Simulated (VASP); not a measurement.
Set up this calculation in VASP 6.6.1, as the native input.

- Task: single point
- Functional: PBEsol
- Potentials or basis: VASP PAW PBE potentials, release 64 (Nb_sv, B)
- Cutoff: 520 eV
- k mesh: 15 × 15 × 12
- Occupations: gaussian, width 0.1 eV
- Spin: no spin polarisation
- Dipole correction: no
- Further INCAR settings: ALGO = Fast; EDIFF = 1e-06; NBANDS = 16

The structure of NbB2 lies in POSCAR:

```
NbB2
1.0
    3.0944864430      0.0000000000      0.0000000000
   -1.5472432215      2.6799038713      0.0000000000
    0.0000000000      0.0000000000      3.2917800156
Nb B
1 2
Direct
    0.0000000000      0.0000000000      0.0000000000
    0.3333333333      0.6666666667      0.5000000000
    0.6666666667      0.3333333333      0.5000000000
```

The cell isn't the ideal one: relaxed again under DFT PBEsol, scalar-relativistic, plane waves, PAW.

These files were run (other wordings do the same):

INCAR

```
ALGO = Fast
EDIFF = 1E-6
ENCUT = 520
GGA = PS
ISIF = 2
ISMEAR = 0
LASPH = T
LCHARG = F
LREAL = F
LWAVE = F
NBANDS = 16
NELM = 100
PREC = Accurate
SIGMA = 0.1
```

KPOINTS

```
k-points
0
Gamma
  15 15 12
```

Potentials or basis: VASP PAW PBE potentials, release 64 (Nb_sv, B).

Run with:

```console
$ cat potpaw_PBE.64/Nb_sv/POTCAR potpaw_PBE.64/B/POTCAR > POTCAR
$ mpirun -np 1 vasp_std > vasp.out
```

Results of the run:

```yaml
Pressure: -0.2 GPa
Band_gap_on_the_k_mesh: none (metal or under the smearing width)
```

Caveat: the PAW data sets were made with another functional, which shifts forces and pressure a little.

It took 42 s on 1 thread of Intel(R) Xeon(R) 6975P-C (Granite Rapids), with other jobs on the host, peak memory 0.19 GiB.
